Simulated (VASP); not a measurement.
Wanted: the native input for a VASP 6.6.1 run.

* Task: band structure
* Functional: PBE
* Potentials or basis: VASP PAW PBE potentials, release 64 (Ti_sv, Na_pv, O)
* Cutoff: 900 eV
* k mesh: 7 × 7 × 7
* Occupations: fermi-dirac, width 0.05 eV
* Spin: no spin polarisation
* Further INCAR settings: ALGO = Normal; EDIFF = 1e-06

The structure of NaTiO2 lies in POSCAR:

```
NaTiO2
1.0
    1.5065914500      0.8698309792      5.3990454898
   -1.5065914500      0.8698309792      5.3990454898
    0.0000000000     -1.7396619584      5.3990454898
Ti Na O
1 1 2
Direct
    0.5000000000      0.5000000000      0.5000000000
    0.0000000000      0.0000000000      0.0000000000
    0.2361963900      0.2361963900      0.2361963900
    0.7638036100      0.7638036100      0.7638036100
```

The cell comes from a database or a generator and needn't be the stable form of this composition.

One way to write it, as run:

INCAR

```
  ALGO = Normal
  EDIFF = 1E-6
  ENCUT = 900
  GGA = PE
  ISIF = 2
  ISMEAR = -1
  LASPH = True
  LCHARG = False
  LMAXMIX = 4
  LREAL = False
  LWAVE = False
  NELM = 60
  PREC = Accurate
  SIGMA = 0.05
```

KPOINTS

```
k-points
0
Gamma
  7 7 7
```

KPOINTS_OPT

```
path GLB1,BZGX,QFP1Z,LP
15
line-mode
reciprocal
 0.0000000000  0.0000000000  0.0000000000  G
 0.5000000000  0.0000000000  0.0000000000  L

 0.5000000000  0.0000000000  0.0000000000  L
 0.5000000000  0.1839705871 -0.1839705871  B1

 0.8160294129  0.5000000000  0.1839705871  B
 0.5000000000  0.5000000000  0.5000000000  Z

 0.5000000000  0.5000000000  0.5000000000  Z
 0.0000000000  0.0000000000  0.0000000000  G

 0.0000000000  0.0000000000  0.0000000000  G
 0.3419852936  0.0000000000 -0.3419852936  X

 0.6580147064  0.3419852936  0.0000000000  Q
 0.5000000000  0.5000000000  0.0000000000  F

 0.5000000000  0.5000000000  0.0000000000  F
 0.6580147064  0.6580147064  0.1839705871  P1

 0.6580147064  0.6580147064  0.1839705871  P1
 0.5000000000  0.5000000000  0.5000000000  Z

 0.5000000000  0.0000000000  0.0000000000  L
 0.8160294129  0.3419852936  0.3419852936  P
```

Potentials or basis: VASP PAW PBE potentials, release 64 (Ti_sv, Na_pv, O).

The run is started by

```sh
$ cat potpaw_PBE.64/Ti_sv/POTCAR potpaw_PBE.64/Na_pv/POTCAR potpaw_PBE.64/O/POTCAR > POTCAR
$ mpirun -np 1 vasp_std > vasp.out
```

Results of the run:

```
Pressure                : 2.5 GPa
Largest force           : 0.217 eV/Å
Band gap along the path : none (metal or under the smearing width)
```

Caveat: an odd number of electrons without spin polarisation forces a metal; a magnetic or distorted state may lie lower; semilocal functionals often make such compounds metallic where correlation or magnetic order opens a gap, which also shifts bond lengths.

Wall time 13 min on 1 thread of Intel(R) Xeon(R) Platinum 8375C CPU @ 2.90GHz (Ice Lake), on a shared host, peak memory 0.46 GiB.
